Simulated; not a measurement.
**Y: the effect of target pressure**

Crystal: Y.

```
Y
1.0
     3.64254    0.00000    0.00000
    -1.82127    3.15454    0.00000
     0.00000    0.00000   11.84413
Y
4
Direct
  0.66667 0.33333 0.75000
  0.00000 0.00000 0.50000
  0.33333 0.66667 0.25000
  0.00000 0.00000 0.00000
```

Alike in all runs:

| Quantity | Value |
| --- | --- |
| Program | unnamed code |
| Task | relaxation of cell and atoms |
| Functional | PBEsol |
| Potentials or basis | built-in PAW |
| Cutoff | 420 eV (not typed: the program's choice for these potentials) |
| k mesh | 8 × 8 × 3 |
| Occupations | fermi-dirac, width 0.05 eV |
| Spin | no spin polarisation |

Each run relaxes the cell or the atoms first.

| target pressure | relaxed volume (Å³/atom) |
| --- | --- |
| 0 GPa | 30.83 |
| 2 GPa | 29.50 |
| 5 GPa | 27.87 |
| 10 GPa | 25.78 |
| 20 GPa | ? |
| 30 GPa | 20.80 |

Task: What does the run with target pressure 20 GPa give?

Result: Relaxed volume 22.86 Å³/atom.

Worked out: In Murnaghan's law V^(-B') rises as a straight line in P. The other rows fit best with B' = 2.6, V0 = 30.81 Å³/atom and B0 = 44 GPa, which gives 22.81 Å³/atom at 20 GPa, against the run's 22.86.

Caveats: the plane-wave basis is chosen anew once the cell has moved, so the energies of steps on either side of that aren't comparable; the PAW data sets come from PBE, with cores solved anew for the run's functional, which leaves a small shift of forces and pressure; the volume moved by over 15 % (some runs).

Time and hardware: 6 timed runs behind this (PBEsol cell relaxation; inputs of 4 atoms) took 2.9 to 6.8 s of wall time each (median 5.7 s), on 2 threads of Intel Xeon 6975P-C (Granite Rapids). Launch command: `dft run input.yaml --threads 2 --pin off --max-ram 5632MiB --backend cpu --events-out ev --progress --plain --runs-dir out`. The hosts were shared with other jobs. The program was a development build.
